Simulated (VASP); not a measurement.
**TaIn2S2 in VASP: convergence with PREC**

The system is TaIn2S2, a slab with vacuum.

```
In S Ta
1.0
     3.31575    0.00000    0.00000
    -1.65788    2.87152    0.00000
     0.00000    0.00000   23.83041
In S Ta
2 2 1
Direct
  0.66667 0.33333 0.31472
  0.66667 0.33333 0.68528
  0.66667 0.33333 0.43482
  0.66667 0.33333 0.56518
  0.00000 0.00000 0.50000
```

```yaml
Program: VASP 6.6.1
Task: single point
Functional: PBE
Potentials_or_basis: VASP PAW PBE potentials, release 64 (In_d, S, Ta_pv)
Cutoff: 520 eV
k_mesh: 7 × 7 × 1
Occupations: gaussian, width 0.02 eV
Spin: no spin polarisation
```

These are the settings of the first run; the series varies PREC, with any setting tied to it.

Hardware: 1 thread of Intel(R) Xeon(R) 6975P-C (Granite Rapids), with other jobs on the host.

```csv
PREC,"energy less the tightest run, at zero smearing (meV/atom)",largest force (eV/Å),SCF cycles,CPU time (s),peak memory (GiB)
Low,-0.52,0.410,29,31,0.17
Medium,0.05,0.412,29,32,0.18
Single,-0.03,0.408,28,68,0.21
Normal,0.00,0.410,28,33,0.23
High,-0.09,0.410,28,69,0.21
Accurate,0.00,0.410,30,77,0.39
```

Against the tightest run, the energy stays within 1 meV/atom from Low on; the largest force stays within 0.005 eV/Å from Low on. The tightest run that finished is the yardstick and may itself not be fully converged.

The run has no spin-orbit coupling, so splittings on Ta are missing.
